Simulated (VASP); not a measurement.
Runs of VASP 6.6.1 on ZnCdSe2. Symmetry: P-4m2, No. 115, tetragonal system. Conventional cell: a = 4.150 Å, b = 4.150 Å, c = 5.962 Å, α = 90.00°, β = 90.00°, γ = 90.00°. Cd (site symmetry -4m2) is surrounded by 4 Se at 2.64 Å. Se (site symmetry 2mm) is surrounded by 2 Zn at 2.47 Å and 2 Cd at 2.64 Å. Zn (site symmetry -4m2) is surrounded by 4 Se at 2.47 Å. The cell comes from a database or a generator and needn't be the stable form of this composition.

```csv
level,potentials or basis,gap on the mesh (eV),pressure (GPa),largest force (eV/Å)
PBEsol,"VASP PAW PBE potentials, release 64 (Cd, Se, Zn)",(b),-1.0,0.03
TPSS,"VASP PAW PBE potentials, release 64 (Cd, Se, Zn)",0.98,1.4,0.01
SCAN,"VASP PAW PBE potentials, release 64 (Cd, Se, Zn)",1.19,-0.5,0.01
BLYP,"VASP PAW PBE potentials, release 64 (Cd, Se, Zn)",0.75,(a),0.01
LDA,"VASP PAW LDA potentials, release 64 (Cd, Se, Zn)",0.55,-2.9,(c)
revPBE,"VASP PAW PBE potentials, release 64 (Cd, Se, Zn)",0.91,3.5,0.01
r2SCAN,"VASP PAW PBE potentials, release 64 (Cd, Se, Zn)",1.29,0.1,0.01
TB-mBJ,"VASP PAW PBE potentials, release 64 (Cd, Se, Zn)",(d),-,-
```

Alike in all rows: task band structure; no spin polarisation; cell as given; k mesh 5 × 5 × 4; cutoff (eV) 520; smearing fermi-dirac 0.05 eV.

Task: Estimate the missing entries.

Result: (a) 5.1; (b) 0.66; (c) 0.04; (d) 2.19.

Caveats: the PAW data sets were made with another functional, which shifts forces and pressure a little (some runs).

A k mesh can miss the band edges, and the runs leave out spin-orbit coupling on Cd, Se.

Time and hardware: 8 timed runs behind this (inputs of 4 atoms) took 2 to 9.2 min of wall time each (median 3 min), on one MPI rank of AMD EPYC 9R45 (Zen 5). For example: LDA band structure, 2 min; PBEsol band structure, 2.1 min; BLYP band structure, 2.5 min; TB-mBJ band structure, 3.5 min; r2SCAN band structure, 8.6 min; SCAN band structure, 9.2 min. Launch command: `mpirun -np 1 vasp_std > vasp.out`. This isn't a like-for-like benchmark. The hosts were shared with other jobs.
